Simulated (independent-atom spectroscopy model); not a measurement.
# Electron backscattering and penetration of TiFeO₃

Material: TiFeO₃, density 4.783 g/cm³ (from a cell in the Crystallography Open Database). Simulated by single-scattering Monte Carlo in a thick homogeneous target (6000 tracks per energy, so values carry statistical noise): Dirac partial-wave elastic cross sections of free atoms and continuous slowing down by the Joy-Luo formula, without straggling or secondary electrons. Tracks are followed down to 3 % of the beam energy or 100 eV, whichever is larger.

Input settings:

```yaml
task: "sem"
elements: ["Ti", "Fe", "O"]
counts: [1, 1, 3]
density: 4.783   # g/cm^3
beam_energy: [2, 3, 5]   # keV
tilt: 0   # deg
```

Beam tilt 0° from the normal.

```csv
beam (keV),backscatter coefficient,mean exit energy / beam energy,depth holding 99 % of tracks (nm),median deposition depth (nm),radius holding 90 % of exits (nm)
2,0.22,0.65,44,15,23
3,0.23,0.65,80,27,45
5,0.21,0.64,180,63,100
```

Run: 0.28 s of CPU time on 1 thread of Intel(R) Xeon(R) Processor @ 2.60GHz (shared host), peak memory 0.87 GiB.
